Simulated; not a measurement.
The system is MnAu.

```
Au Mn
1.0
     3.20776    0.00000    0.00000
     0.00000    3.20776    0.00000
     0.00000    0.00000    3.20776
Au Mn
1 1
Direct
  0.00000 0.00000 0.00000
  0.50000 0.50000 0.50000
```

The cell comes from a database or a generator and needn't be the stable form of this composition.

Base run:

```yaml
Program: an electronic-structure code
Functional: PBEsol
Potentials_or_basis: all-electron LAPW, scalar-relativistic
Cutoff: 252 eV (chosen from the basis error)
Basis_error_allowed: 0.001 eV/atom
k_mesh: 8 × 8 × 8
Occupations: fermi-dirac, width 0.05 eV
Spin: no spin polarisation
```

Its results: band gap on the k mesh none (metal or under the smearing width); pressure -24.5 GPa.

The run is repeated on the same cell with these changes: spin from no spin polarisation to collinear spin, ferromagnetic start. What comes out?

Band gap on the k mesh none (metal or under the smearing width); pressure -6.0 GPa; net moment 4.06 μB per cell; site moments Au +0.06; Mn +3.94 μB.

Of two timed runs behind this (PBEsol single point; inputs of 2 atoms), the shorter took 6.5 s of wall time and the longer 13 s, on 2 threads of Arm Neoverse V2. The hosts were shared, so the times are rough. The program was a development build.
